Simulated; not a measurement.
Density of states of Ga2AsP (R3m, a = 3.976 Å, b = 3.976 Å, c = 19.494 Å, α = 90.00°, β = 90.00°, γ = 120.00°), in states per eV and primitive cell, averaged over bins of 0.4 eV. Level of theory: DFT PBE, scalar-relativistic, plane waves, PAW.

Settings: cutoff 420 eV, Γ-centred mesh 12×12×12 on the computed 4-atom cell, Gaussian smearing of 0.02 eV; no spin polarisation.

The cell is relaxed at this level. The states (both spins) are summed by tetrahedra on a 18×18×18 mesh at the self-consistent density. Energies are bin centres; the table starts no lower than −8 eV and ends at 6 eV, or lower where the solved bands end.

The gap is 0.73 eV at this level, with the zero inside it.

```
E − E_F (eV) total Ga 4p As 4p P 3p Ga 4s
       -6.95   2.02   0.09   0.32  0.55   1.00
       -6.55   3.05   0.28   0.67  0.63   1.27
       -6.15   1.42   0.14   0.31  0.29   0.52
       -5.75   0.92   0.09   0.19  0.21   0.31
       -5.35   0.67   0.07   0.13  0.16   0.21
       -4.95   0.51   0.05   0.09  0.14   0.15
       -4.55   0.38   0.04   0.06  0.11   0.10
       -4.15   1.51   0.49   0.32  0.53   0.10
       -3.75   2.42   0.80   0.68  0.73   0.12
       -3.35   2.41   0.77   0.66  0.78   0.12
       -2.95   3.28   1.04   0.87  1.19   0.11
       -2.55   2.87   0.85   0.81  1.05   0.08
       -2.15   2.93   0.83   1.07  0.90   0.06
       -1.75   2.74   0.71   1.05  0.88   0.04
       -1.35   1.60   0.38   0.74  0.43   0.02
       -0.95   0.95   0.19   0.50  0.23   0.01
       -0.55   0.33   0.05   0.19  0.08   0.00
       -0.15   0.00   0.00   0.00  0.00   0.00
        0.25   0.00   0.00   0.00  0.00   0.00
        0.65   0.02   0.00   0.00  0.00   0.01
        1.05   0.41   0.10   0.02  0.05   0.13
        1.45   1.54   0.46   0.13  0.22   0.38
        1.85   2.86   0.81   0.28  0.49   0.68
        2.25   3.17   0.89   0.46  0.45   0.71
        2.65   2.09   0.58   0.34  0.29   0.43
        3.05   1.87   0.68   0.26  0.21   0.27
        3.45   1.78   0.82   0.20  0.21   0.19
        3.85   3.23   1.71   0.34  0.36   0.18
        4.25   3.08   1.58   0.38  0.35   0.15
        4.65   2.57   1.27   0.32  0.31   0.12
        5.05   3.05   1.40   0.36  0.36   0.12
        5.45   2.72   1.20   0.35  0.26   0.10
```

The columns after the total are the main Löwdin projections on the occupied valence shells of the potentials; 2 others are left out. The rest of the total lies in those, in shells that are empty in the free atom, which aren't projected, and between the atoms.

Whether Ga2AsP exists in this form wasn't checked.

Cost: 4 timed runs behind this (inputs of 2 to 4 atoms) needed 5.6 s to 2.7 min of wall time each, on one thread of Arm Neoverse V1 (where recorded). For example: PBE single point, 2.7 min. Launch command of the longest: `dft run input.yaml --threads 1 --pin off --max-ram 2560MiB --backend cpu --events-out ev --progress --plain --runs-dir out`. Some hosts were shared, so the times are rough. The program was a development build.
